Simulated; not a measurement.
A run of the program:

Contents of input.yaml:

```yaml
crystal:
  lattice:
    - [0.0, 2.77575, 2.77575]
    - [2.77575, 0.0, 2.77575]
    - [2.77575, 2.77575, 0.0]
  atoms:
    - { symbol: Yb, position: [0.5, 0.5, 0.5], spin: 1.0 }
    - { symbol: P, position: [0.0, 0.0, 0.0] }
hamiltonian:
  xc: revpbe
  pseudopotentials: { kind: paw }
  dispersion: d3bj
magnetization:
  spin_polarized: true
kpoints:
  mp_grid: { grid: [8, 8, 8] }
scf:
  occupations: { method: fermi_dirac, width: 0.05 }
output:
  forces: true
  stress: true
relax:
  f_tol: 0.01
  max_steps: 40
  cell: { stress_tol: 0.05 }
```

Potentials or basis: built-in PAW.

Launch:

```console
$ dft run input.yaml --threads 2 --pin off --max-ram 5632MiB --backend cpu --events-out ev --progress --plain --runs-dir out
```

Hardware: 2 threads of Arm Neoverse V2 (shared host).

Problem. How long does it take, and how much memory?

Solution. It took 12 s on 2 threads of Arm Neoverse V2, with other jobs on the host, peak memory 0.33 GiB. Counts: scf iterations 65, plane waves 869, k points 29, bands 19, ion steps 5.
